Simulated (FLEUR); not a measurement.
# ZrSeS under changes of volume

One of the cells (25.311 Å³/atom); the others are scaled copies at fixed shape and fractional positions:

```xyz
3
Lattice="3.7500 0.0000 0.0000 -1.8750 3.2476 0.0000 0.0000 0.0000 6.2348" Properties=species:S:1:pos:R:3 pbc="T T T"
Zr    0.0000    0.0000    0.0780
Se    1.8750    1.0825    4.6972
S     0.0000    2.1651    1.4596
```

The cell comes from a database or a generator and needn't be the stable form of this composition.

| Quantity | Value |
| --- | --- |
| Program | FLEUR MaX-R8.1 (later development tree) |
| Functional | LDA |
| Potentials or basis | all-electron |
| Basis | FLAPW |
| Kmax | 5.24 1/bohr |
| k mesh | 8 × 8 × 5 |
| Occupations | fermi-dirac, width 0.05 eV |
| Spin | no spin polarisation |

```csv
volume (Å³/atom),energy over the lowest point (meV/atom),gap on the mesh (eV)
23.792,0.00,0.53
24.298,0.73,0.56
25.311,18.74,0.61
26.323,?,?
26.829,79.23,0.67
```

Question: What does the run at 26.323 Å³/atom give?

Answer: Energy over the lowest point 55.22 meV/atom; gap on the mesh 0.65 eV.

Worked out: A Birch-Murnaghan fit of order 2 (a polynomial in V^(-2/3)) to the other rows has its minimum at 23.98 Å³/atom with B0 = V·E''(V) = 91 GPa at fixed shape and positions, which overstates the stiffness. It gives 55.19 meV/atom at 26.323 Å³/atom, against the run's 55.22. A straight line through the other rows of the gap, of slope 1.16 eV per unit of ln V, gives 0.65 eV, against the run's 0.65.

Energies are extrapolated to zero smearing.

Caveats: an odd mesh through Γ misses points on the zone boundary, where band edges often lie. Spin-orbit coupling on Se, Zr is left out.

Timing: 5 timed runs behind this (LDA equation of state; inputs of 3 atoms) took 23 to 24 min of wall time each (median 24 min), on one thread of Intel Xeon at 2.7 GHz. Launch command: `inpgen -f crystal.txt -profile fastHighL; fleur_MPI`. The hosts were shared, so the times are rough.
